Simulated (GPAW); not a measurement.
GaAs in GPAW: the effect of functional

The system is GaAs.

```xyz
4
Lattice="3.9936 0.0000 0.0000 -1.9968 3.4586 0.0000 0.0000 0.0000 6.5861" Properties=species:S:1:pos:R:3 pbc="T T T"
As    1.9968    1.1529    5.7564
As    0.0000    2.3057    2.4633
Ga    1.9968    1.1529    3.2929
Ga    0.0000    2.3057    6.5860
```

Measurements of this composition are mostly on another form, of space group No. 216.

Alike in all runs:

| Quantity | Value |
| --- | --- |
| Program | GPAW 26.7.0 |
| Task | dielectric tensor |
| Cutoff | 500 eV |
| Basis | pw |
| k mesh | 6 × 6 × 4 |
| Occupations | fermi-dirac, width 0.001 eV |
| Spin | no spin polarisation |

| functional | potentials or basis | dielectric constant (mean) |
| --- | --- | --- |
| PBEsol | PAW data sets generated in the run's folder for this functional | ? |
| GLLB-SC | the program's PAW data sets (release 1.2.1) made for this functional | 12.45 |
| RPBE | the program's PAW data sets (release 1.2.1) made for this functional | 13.67 |

**Question.** What does the run with functional PBEsol give?

**Answer.** Dielectric constant 19.36 mean.

Caveats: the long-wavelength limit can be off by a per cent or two; a model potential gives levels but no total energy (some runs); response on these states lacks terms of the Hamiltonian (some runs).

Runs at the PBE level aren't shown here.

Run times: 3 timed runs behind this (inputs of 4 atoms) took 6.4 to 7.4 min of wall time each, on one thread of Intel Xeon at 2.5 GHz (Skylake/Cascade Lake). The hosts were shared with other jobs, which can slow a run.
